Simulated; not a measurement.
## CuPd: pressure and energy less free atoms against volume scale

All results are calculated. Periodic Kohn-Sham DFT of a crystal at fixed atoms, scaled to volume_scale times the given cell; pressure positive in compression, energy less spherical unpolarised free atoms, largest_vzz the field gradient of largest size among the nuclei.

The cell before it is scaled or strained (space group Pm-3m, No. 221):
```
CuPd
1.0
      2.9804     0.0000     0.0000
      0.0000     2.9804     0.0000
      0.0000     0.0000     2.9804
Cu Pd
1 1
Direct
  0.00000 0.00000 0.00000
  0.50000 0.50000 0.50000
```

Settings of every row: method all-electron LAPW; functional PBEsol; relativity scalar; k mesh 12x12x12; filling fermi-dirac; smearing width 0.08 eV; basis error target 0.25 meV/atom; nucleus gaussian.

Atom start moment: 0 on all atoms.

Limits: the cell comes from a prototype or a list of computed structures and needn't be the stable phase.

| row | volume scale | V (Å³/atom) | pressure (GPa) | energy less free atoms (eV/atom) |
| --- | --- | --- | --- | --- |
| 1 | 0.95 | 12.575 | 6.505 | -4.5018 |
| 2 | 0.975 | 12.906 | 1.18 | -4.5096 |
| 3 | 1 | 13.237 | ? | ? |
| 4 | 1.025 | 13.568 | -7.236 | -4.4962 |
| 5 | 1.05 | 13.899 | -10.531 | -4.4778 |

Question: what pressure and energy less free atoms should row 3 give?

Worked fit of pressure. Take u = (V_r/V)^(2/3) − 1 with V_r = 13.237 Å³ an atom, which is twice the finite (Eulerian) strain; such expansions in the strain, on which the Birch-Murnaghan equation of state is built, carry the rest volume and the bulk modulus. The shown rows have u = 0.0348, 0.01703, -0.01633, -0.03201. Least squares give pressure = −3.3662 + 252.324 × u + 896.08 × u² GPa; a straight line predicts inner rows, each left out in turn, worse (root mean square 0.58 against 0.028 GPa). The rows lie off it by 0.005, -0.011, 0.012, -0.006 (root mean square 0.009 GPa). The pressure vanishes at u = 0.0128, or V = 12.99 Å³ an atom, and there the bulk modulus at fixed shape and fractions is B = −V dP/dV = (2/3)(1 + u) dP/du = 186 GPa. The withheld row has u = 0, so the fit gives −3.3662 + 252.324 × (0) + 896.08 × (0)² = -3.366 GPa.

The calculation gave -3.364 GPa. The fit lies 0.002 GPa (0.012 % of the column's range) below it; its largest miss of a shown row is 0.012 GPa.

Worked fit of energy less free atoms. Take u = (V_r/V)^(2/3) − 1 with V_r = 13.237 Å³ an atom, which is twice the finite (Eulerian) strain; such expansions in the strain, on which the Birch-Murnaghan equation of state is built, carry the rest volume and the bulk modulus. The shown rows have u = 0.0348, 0.01703, -0.01633, -0.03201. Least squares give energy less free atoms = −4.50725 − 0.406 × u + 16.122 × u² eV/atom; a straight line predicts inner rows, each left out in turn, worse (root mean square 0.01 against 0.00029 eV/atom). The rows lie off it by 0.0001, -0.0001, 0.0001, -0.0001. Its lowest point lies at u = 0.0126, or V = 12.99 Å³ an atom, and the curvature there gives the bulk modulus at fixed shape and fractions, B = (4/9)(1 + u)² E″(u)/V = 181 GPa. The withheld row has u = 0, so the fit gives −4.50725 − 0.406 × (0) + 16.122 × (0)² = -4.5072 eV/atom.

The calculation gave -4.5072 eV/atom. The fit meets it to the printed digit.

Cost: 5 timed runs behind this (inputs of 2 atoms) took 33 to 45 s of wall time each (median 34 s), on one thread (processor not recorded). The program was a development build.
